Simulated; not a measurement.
**CuO under changes of volume**

One of the cells (9.482 Å³/atom); the others are scaled copies at fixed shape and fractional positions:

```
Cu O
1.0
     0.00000   -2.11656   -2.11656
    -2.11656    0.00000   -2.11656
     2.11656    2.11656   -4.23312
Cu O
2 2
Direct
  0.50389 0.47699 0.48801
  0.00389 0.97699 0.98801
  0.74611 0.77301 0.76199
  0.24611 0.27301 0.26199
```

The cell comes from a database or a generator and needn't be the stable form of this composition.

- Program: an electronic-structure code
- Functional: BLYP
- Potentials or basis: built-in PAW
- Cutoff: 420 eV (not typed: the program's choice for these potentials)
- k mesh: 10 × 10 × 6
- Occupations: fermi-dirac, width 0.05 eV
- Spin: no spin polarisation

```csv
volume (Å³/atom),energy over the lowest point (meV/atom),pressure (GPa),largest force (eV/Å)
8.913,99.05,28.3,1.607
9.103,68.98,22.7,1.477
9.292,45.11,17.8,1.356
9.482,?,?,?
9.671,13.49,9.3,1.137
9.861,4.72,5.7,1.039
10.051,0.00,2.5,0.946
```

Problem. What does the run at 9.482 Å³/atom give?

Solution. Energy over the lowest point 26.82 meV/atom; pressure 13.3 GPa; largest force 1.243 eV/Å.

Worked out: A Birch-Murnaghan fit of order 3 (a polynomial in V^(-2/3)) to the other rows has its minimum at 10.20 Å³/atom, just outside them, with B0 = V·E''(V) = 156 GPa and B' = 4.4 at fixed shape and positions, which overstates the stiffness. It gives 26.77 meV/atom at 9.482 Å³/atom, against the run's 26.82, and -dE/dV = 13.3 GPa, against 13.3.

Energies are extrapolated to zero smearing.

Caveats: the run has no spin polarisation; the PAW data sets come from PBE, with cores solved anew for the run's functional, which leaves a small shift of forces and pressure; forces of over 1 eV/Å show positions far from the minimum, so gaps and moduli don't describe the material at rest (some runs).

Time and hardware: 7 timed runs behind this (BLYP single point; inputs of 4 atoms) took 15 to 25 s of wall time each (median 15 s), on 2 threads of Arm Neoverse V1. Launch command: `dft run input.yaml --threads 2 --pin off --max-ram 5632MiB --backend cpu --events-out ev --progress --plain --runs-dir out`. The hosts were shared, so the times are rough. The program was a development build.
